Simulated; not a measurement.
Input and command of a calculation (plane waves; scalar-relativistic PAW potentials unless the input names others):

```yaml
crystal:
  lattice:
    - [1.6232649567, -2.377260535, 0.0]
    - [1.6232649567, 2.377260535, 0.0]
    - [0.0, 0.0, 4.3833248309]
  atoms:
    - { symbol: Ti, position: [0.5, 0.5, 0.5], spin: 2.0 }
    - { symbol: Mo, position: [0.0, 0.0, 0.0] }
basis:
  ecutwfc: 420
kpoints:
  mp_grid: { grid: [16, 16, 10] }
hamiltonian:
  xc: pbe
scf:
  occupations: { method: gaussian, width: 0.1 }
  max_iter: 80
output:
  forces: true
  eigenvalues: true
  stress: true
relax:
  adjacent_minimum: "off"
  f_tol: 0.01
  max_steps: 30
  cell: { stress_tol: 0.1, fix: [volume] }
```

```bash
dft run input.yaml --threads 1 --pin off --max-ram 2560MiB --backend cpu --events-out ev --progress --plain --runs-dir out
```

Task: What will the program do with this input?

Result: The program refuses it, because of a moment without spin polarisation (crystal.atoms[0].spin: not typed → 2.0). Without that key it is accepted.

Abridged log:
```
Error: inconsistent input (magnetization.spin_polarized): false but per-atom `spin:`, `per_species`, `initial_magnetization`, `magnetic_field`, or `spin_locking` is set
```